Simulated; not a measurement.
Here is a calculation.

The input input.yaml:

```yaml
crystal:
  lattice:
    - [0.0, 2.75, 2.75]
    - [2.75, 0.0, 2.75]
    - [2.75, 2.75, 0.0]
  atoms:
    - { symbol: Ba, position: [0.0, 0.0, 0.0] }
    - { symbol: O, position: [0.5, 0.5, 0.5] }
hamiltonian:
  xc: pbesol
  pseudopotentials: { kind: paw }
kpoints:
  mp_grid: { grid: [6, 6, 6] }
scf:
  occupations: { method: fixed }
output:
  forces: true
  stress: true
elastic:
  mode: relaxed_ion
  stencil: two_point
```

Potentials or basis: built-in PAW.

Launch:

```sh
$ dft run input.yaml --threads 2 --pin off --max-ram 5632MiB --backend cpu --events-out ev --progress --plain --runs-dir out
```

**Question.** What does it give for the elastic constants C11, C12, C44?

**Answer.** 131, 48, 35 GPa.

**Question.** Predict the Voigt bulk modulus.

**Answer.** 76 GPa.

**Question.** Estimate the pressure.

**Answer.** -0.4 GPa.

**Question.** What does it give for the band gap on the k mesh?

**Answer.** 1.86 eV, direct.

Elastic tensor in Voigt notation (GPa, in the Cartesian axes of the cell as first typed):
```
131  48  48   0   0   0
 48 131  48   0   0   0
 48  48 131   0   0   0
  0   0   0  35   0   0
  0   0   0   0  35   0
  0   0   0   0   0  35
```

Caveat: the pressure holds a Pulay correction of +0.3 GPa for the finite cutoff; spin-orbit coupling is left out, which moves the levels of the heavy elements; the PAW data sets come from PBE, with cores solved anew for the run's functional, which leaves a small shift of forces and pressure. A k mesh can miss the band edges.

Timing: the PBEsol elastic-constant run behind this (2 atoms in its input) took 3.7 s of wall time on 2 threads of Arm Neoverse V1, with a peak memory of 0.32 GiB. The host was shared with other jobs. The program was a development build.
